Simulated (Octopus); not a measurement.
# B2W (P6/mmm) in Octopus: equation of state

How stiff is B2W in PBEsol, and what volume does it want? The cell is scaled to several volumes.

Everything below comes from runs of Octopus 16.4. Logs are shortened: lines on timing, memory, paths and dates and some standing lists are left out, and cuts for length are marked.

## Step 1: The structure

The structure is hexagonal, space group P6/mmm (No. 191). Conventional cell: a = 3.020 Å, b = 3.020 Å, c = 3.050 Å, α = 90.00°, β = 90.00°, γ = 120.00°. W (site symmetry 6/mmm) is surrounded by 12 B at 2.32 Å. B (site symmetry -6m2) has 3 B at 1.74 Å as nearest neighbours.

## Step 2: Equation of state, PBEsol, 8.03 Å³/atom

inp

```
CalculationMode = gs
UnitsOutput = eV_Angstrom
PeriodicDimensions = 3
ExperimentalFeatures = yes
PseudopotentialSet = pseudodojo_pbesol
%LatticeParameters
 1*angstrom | 1*angstrom | 1*angstrom
%
%LatticeVectors
 3.02 | 0 | 0
 -1.51 | 2.6153967194 | 0
 0 | 0 | 3.05
%
%ReducedCoordinates
 "W" | 0 | 0 | 0
 "B" | 0.6666666667 | 0.3333333333 | 0.5
 "B" | 0.3333333333 | 0.6666666667 | 0.5
%
%Spacing
 0.12583333*angstrom | 0.12583333*angstrom | 0.12708333*angstrom
%
DerivativesOrder = 8
%KPointsGrid
 10 | 10 | 9
%
KPointsUseSymmetries = yes
XCFunctional = gga_x_pbe_sol + gga_c_pbe_sol
SmearingFunction = fermi_dirac
Smearing = 0.05*eV
ExtraStates = 9
Eigensolver = chebyshev_filter
ConvRelDens = 3e-7
MaximumIter = 120
```

Potentials or basis: pseudodojo_pbesol (PseudoDojo 0.4, PBEsol).

Run with:

```bash
$ OMP_NUM_THREADS=1 octopus > out.log
```

out.log:

```text
Running octopus

[... 13 lines left out ...]

Input: [AllElectronType = no]
Input: [PseudopotentialSet = pseudodojo_pbesol]
Reading Coordinates from ReducedCoordinates block

****************************** Species *******************************
  Species 'W'
    type             : pseudopotential
    file             : 'W.upf'
    file format      : UPF2
    valence charge   : 14.0
    atomic number    :  74
    form on file     : kleinman-bylander
    lmax             : 3
    llocal           : -1
    projectors per l : 2
    total projectors : 8
    application form : kleinman-bylander
    orbitals         : 10
    bound orbitals   : 10

  Species 'B'
    type             : pseudopotential
    file             : 'B.upf'
    file format      : UPF2
    valence charge   : 3.0
    atomic number    :   5
    form on file     : kleinman-bylander
    lmax             : 1
    llocal           : -1
    projectors per l : 2
    total projectors : 4
    application form : kleinman-bylander
    orbitals         :  4
    bound orbitals   :  4

**********************************************************************

***************************** Symmetries *****************************
Space group No.  191
International: P6/mmm
Schoenflies: D6h^1
Info: The system has    24 symmorphic symmetries that can be used.
  Index                Rotation matrix                      Fractional translations
    1 :     1   0   0     0   1   0     0   0   1      0.000000    0.000000    0.000000
    2 :    -1   0   0     0  -1   0     0   0  -1      0.000000    0.000000    0.000000
    3 :     1   1   0    -1   0   0     0   0   1      0.000000    0.000000    0.000000
    4 :    -1  -1   0     1   0   0     0   0  -1      0.000000    0.000000    0.000000
    5 :     0   1   0    -1  -1   0     0   0   1      0.000000    0.000000    0.000000
    6 :     0  -1   0     1   1   0     0   0  -1      0.000000    0.000000    0.000000
[... 16 lines left out ...]
   23 :     1   0   0    -1  -1   0     0   0  -1      0.000000    0.000000    0.000000
   24 :    -1   0   0     1   1   0     0   0   1      0.000000    0.000000    0.000000
Info: The system also has     0 nonsymmorphic symmetries (not used for electrons).
**********************************************************************

Input: [CurvMethod = curv_affine]
Input: [DerivativesStencil = stencil_stargeneral]

****************************** Lattice *******************************
  Lattice Vectors [A]
    3.020000    0.000000    0.000000
   -1.510000    2.615397    0.000000
    0.000000    0.000000    3.050000
  Cell volume =            24.0904 [A^3]
  Reciprocal-Lattice Vectors [A^-1]
    2.080525    1.201192   -0.000000
    0.000000    2.402383    0.000000
    0.000000   -0.000000    2.060061
  Cell angles [degree]
    alpha =   90.000
    beta  =   90.000
    gamma =  120.000
**********************************************************************

Checking if the generated full k-point grid is symmetric

    70 k-points generated from parameters :
 ---------------------------------------------------
    n =   10   10    9

    s1  =  0.00  0.00  0.50

   index |      weight  |             coordinates              |
       1 |     0.001111 |    0.000000    0.000000    0.000000  |
       2 |     0.006667 |    0.100000    0.000000    0.000000  |
       3 |     0.002222 |    0.000000    0.000000    0.111111  |
       4 |     0.006667 |    0.100000    0.100000    0.000000  |
[... 112 lines left out ...]

Info: FFT grid dimensions       = 24 x 24 x 24
      Total grid size           = 13824 (      0.1 MiB )
Input: [FilterPotentials = filter_TS]
Info: Pseudopotential for W
  Radii for localized parts:
    local part     =  1.3 A
    non-local part =  1.6 A
    orbitals       =  5.6 A

Info: Pseudopotential for B
  Radii for localized parts:
    local part     =  1.1 A
    non-local part =  0.9 A
    orbitals       =  5.7 A

Input: [RelativisticCorrection = non_relativistic]
[... 11 lines left out ...]
      Block       2 contains       4 states:       5 -       8
      Block       3 contains       4 states:       9 -      12
      Block       4 contains       4 states:      13 -      16
      Block       5 contains       3 states:      17 -      19
Info: Ground-state allocation done.
Info: Could not find 'restart/gs' directory for restart.
[... 18 lines left out ...]
** Warning:
**   Cannot do LCAO for all states because there are not enough atomic orbitals.
**   Required: 19. Available: 18. 1 orbitals will be randomized.

Info: Unnormalized total charge =     19.997522
Info: Renormalized total charge =     20.000000

** Warning:
**   Symmetrization discrepancy ratio (scalar) =  1.25165E-04

Info: Setting up Hamiltonian.
Info: Performing initial LCAO calculation with     18 orbitals.
Info: Getting Hamiltonian matrix elements.

Eigenvalues [eV]
 #st  Spin   Eigenvalue      Occupation
#k =       1, k = (  0.000000,  0.000000,  0.000000)
   1   --   -58.415885       2.000000
   2   --   -23.046505       2.000000
   3   --   -22.691026       2.000000
   4   --   -22.691019       2.000000
   5   --    -2.614626       2.000000
   6   --     7.912477       2.000000
[... 10 lines left out ...]
  17   --    21.371144       0.000000
  18   --    25.742696       0.000000
#k =       2, k = (  0.100000,  0.000000,  0.000000)
   1   --   -58.396382       2.000000
   2   --   -23.029288       2.000000
   3   --   -22.692044       2.000000
   4   --   -22.648955       2.000000
   5   --    -2.372069       2.000000
   6   --     7.780423       2.000000
[... 10 lines left out ...]
  17   --    21.597338       0.000000
  18   --    26.155540       0.000000
[... 68 further k-points ...]
Fermi energy =    20.216127 eV
Generating random wavefunctions for states       19 and above
Orthogonalizing wavefunctions.
Info: Ground-state restart information will be written to 'restart/gs'.
Info: SCF using complex wavefunctions.
Info: Starting SCF iteration.

** Warning:
**   Symmetrization discrepancy ratio (scalar) =  4.40082E-02

*********************** SCF CYCLE ITER #    1 ************************
 etot  = -2.17649006E+03 abs_ev   =  5.35E+01 rel_ev   =  3.15E-01
 ediff =        8.00E+01 abs_dens =  2.21E+00 rel_dens =  1.10E-01
Matrix vector products: 1750
Converged eigenvectors: 0

#  State  KPoint  Eigenvalue [eV]  Occupation    Error
      1       1      -58.419009    2.000000   ( 1.4E-06)
      1       3      -58.416738    2.000000   ( 3.0E-06)
      1       2      -58.415174    2.000000   ( 3.7E-06)
      1       5      -58.412907    2.000000   ( 7.1E-06)
      1       8      -58.410981    2.000000   ( 6.4E-06)
      1       4      -58.408229    2.000000   ( 6.5E-06)
      1      11      -58.407163    2.000000   ( 1.2E-05)
      1       6      -58.405971    2.000000   ( 2.0E-05)
[... 23 lines left out ...]
     19      10       35.207723    0.000000   ( 2.3E-01)
     19       6       35.772646    0.000000   ( 2.6E-01)
     19      11       35.924587    0.000000   ( 2.4E-01)
     19       4       36.115783    0.000000   ( 2.1E-01)
     19       7       36.495475    0.000000   ( 2.1E-01)
     19      18       36.585689    0.000000   ( 2.2E-01)
     19      24       36.661161    0.000000   ( 2.7E-01)
     19       1       37.607705    0.000000   ( 3.4E-01)

Density of states:

-------------------------%--------------------------------------------
-------------------------%--------------------------------------------
-------------------------%--------------------------------------------
-------------------------%--------------------------------------------
-------------------------%----------------------%------%--------------
%------------------------%%---------------------%------%-%------------
%------------------------%%---------------------%----%%%%%%%%---------
%------------------------%%-------------------%%%---%%%%%%%%%%%-------
%------------------------%%---------------%%%%%%%%--%%%%%%%%%%%%------
%------------------------%%--------------%%%%%%%%%%%%%%%%%%%%%%%%%%%--
                                                     ^

Fermi energy =    14.937141 eV

**********************************************************************

*********************** SCF CYCLE ITER #    2 ************************
 etot  = -2.22175256E+03 abs_ev   =  1.40E+01 rel_ev   =  7.62E-02
 ediff =        1.66E+00 abs_dens =  1.29E+00 rel_dens =  6.45E-02
Matrix vector products: 1750
Converged eigenvectors: 0
[... 127 lines left out ...]
*********************** SCF CYCLE ITER #   13 ************************
 etot  = -2.22342375E+03 abs_ev   =  1.11E-04 rel_ev   =  6.06E-07
 ediff =        7.29E-06 abs_dens =  2.48E-06 rel_dens =  1.24E-07
Matrix vector products: 1750
Converged eigenvectors: 0

#  State  KPoint  Eigenvalue [eV]  Occupation    Error
      1       1      -60.630153    2.000000   ( 3.8E-08)
      1       3      -60.628133    2.000000   ( 3.8E-08)
      1       2      -60.626648    2.000000   ( 3.8E-08)
      1       5      -60.624632    2.000000   ( 3.8E-08)
      1       8      -60.623016    2.000000   ( 3.8E-08)
      1       4      -60.620302    2.000000   ( 3.8E-08)
      1      11      -60.619524    2.000000   ( 3.1E-08)
      1       6      -60.618293    2.000000   ( 3.1E-08)
[... 23 lines left out ...]
     19      13       32.386852    0.000000   ( 3.1E-02)
     19       5       32.498094    0.000000   ( 5.4E-02)
     19       4       32.534651    0.000000   ( 5.3E-02)
     19      15       32.560577    0.000000   ( 3.4E-02)
     19       9       32.583383    0.000000   ( 2.9E-02)
     19       7       33.020935    0.000000   ( 5.7E-02)
     19       6       33.349746    0.000000   ( 5.2E-02)
     19      10       33.642915    0.000000   ( 4.7E-02)

Density of states:

--------------------------%-------------------------------------------
--------------------------%-------------------------------------------
--------------------------%-------------------------------------------
--------------------------%-------------------------------------------
--------------------------%-------------------------------------------
--------------------------%-------------------------------------------
--------------------------%------------------------%----%-------------
%-------------------------%-----------------------%%----%%-%%%%-------
%-------------------------%----------------------%%%---%%%%%%%%%%%----
%-------------------------%-----------------%%%%%%%%%%%%%%%%%%%%%%%%--
                                                       ^

Fermi energy =    14.508029 eV

**********************************************************************

Info: SCF converged in   13 iterations

** Warning:
**   Some of the states are not fully converged!

Info: Number of matrix-vector products:      22750
Info: Finished writing information to 'restart/gs'.

Octopus emitted 17 warnings.
```

It took 6.5 min on 1 thread of Arm Neoverse V2, shared host; peak memory 1.1 GiB.

Results:

| Item | Value |
| --- | --- |
| Free energy | -2223.4333 eV |
| Band gap on the k mesh | none (metal or under the smearing width) |

## Step 3: Equation of state, PBEsol, 7.87 Å³/atom (volume scaled by 0.98)

inp, as its differences from that of step 2:

```diff
@@ -9,5 +9,5 @@
 %LatticeVectors
- 3.02 | 0 | 0
- -1.51 | 2.6153967194 | 0
- 0 | 0 | 3.05
+ 2.9997309329 | 0 | 0
+ -1.4998654665 | 2.5978431924 | 0
+ 0 | 0 | 3.0295295846
 %
@@ -19,3 +19,3 @@
 %Spacing
- 0.12583333*angstrom | 0.12583333*angstrom | 0.12708333*angstrom
+ 0.12498879*angstrom | 0.12498879*angstrom | 0.12623040*angstrom
 %
```

Potentials or basis: pseudodojo_pbesol (PseudoDojo 0.4, PBEsol).

Run with:

```bash
$ OMP_NUM_THREADS=1 octopus > out.log
```

Run time: 6.9 min. Hardware: 1 thread of Arm Neoverse V2, shared host; peak memory 1.1 GiB.

The run converged. Its results:

| Quantity | Value |
| --- | --- |
| Free energy | -2223.3259 eV |
| Band gap on the k mesh | none (metal or under the smearing width) |

## Step 4: Equation of state, PBEsol, 8.19 Å³/atom (volume scaled by 1.02)

inp, as its differences from that of step 3:

```diff
@@ -9,5 +9,5 @@
 %LatticeVectors
- 2.9997309329 | 0 | 0
- -1.4998654665 | 2.5978431924 | 0
- 0 | 0 | 3.0295295846
+ 3.0400005829 | 0 | 0
+ -1.5200002914 | 2.6327177323 | 0
+ 0 | 0 | 3.0701992642
 %
@@ -19,3 +19,3 @@
 %Spacing
- 0.12498879*angstrom | 0.12498879*angstrom | 0.12623040*angstrom
+ 0.12666669*angstrom | 0.12666669*angstrom | 0.12792497*angstrom
 %
```

Run with:

```bash
$ OMP_NUM_THREADS=1 octopus > out.log
```

Run time: 7.1 min. Hardware: 1 thread of Arm Neoverse V2, shared host; peak memory 1.1 GiB.

It converged, with:

- Free energy: -2223.5114 eV
- Band gap on the k mesh: none (metal or under the smearing width)

## Step 5: Equation of state, PBEsol, 7.71 Å³/atom (volume scaled by 0.96)

inp, as its differences from that of step 4:

```diff
@@ -9,5 +9,5 @@
 %LatticeVectors
- 3.0400005829 | 0 | 0
- -1.5200002914 | 2.6327177323 | 0
- 0 | 0 | 3.0701992642
+ 2.9791841858 | 0 | 0
+ -1.4895920929 | 2.5800491874 | 0
+ 0 | 0 | 3.0087787307
 %
@@ -19,3 +19,3 @@
 %Spacing
- 0.12666669*angstrom | 0.12666669*angstrom | 0.12792497*angstrom
+ 0.12413267*angstrom | 0.12413267*angstrom | 0.12536578*angstrom
 %
```

Run with:

```bash
$ OMP_NUM_THREADS=1 octopus > out.log
```

It took 6.8 min on 1 thread of Arm Neoverse V2, shared host; peak memory 1.1 GiB.

It converged, with:

```yaml
Free_energy: -2223.1902 eV
Band_gap_on_the_k_mesh: none (metal or under the smearing width)
```

[end of part 1 of 2]
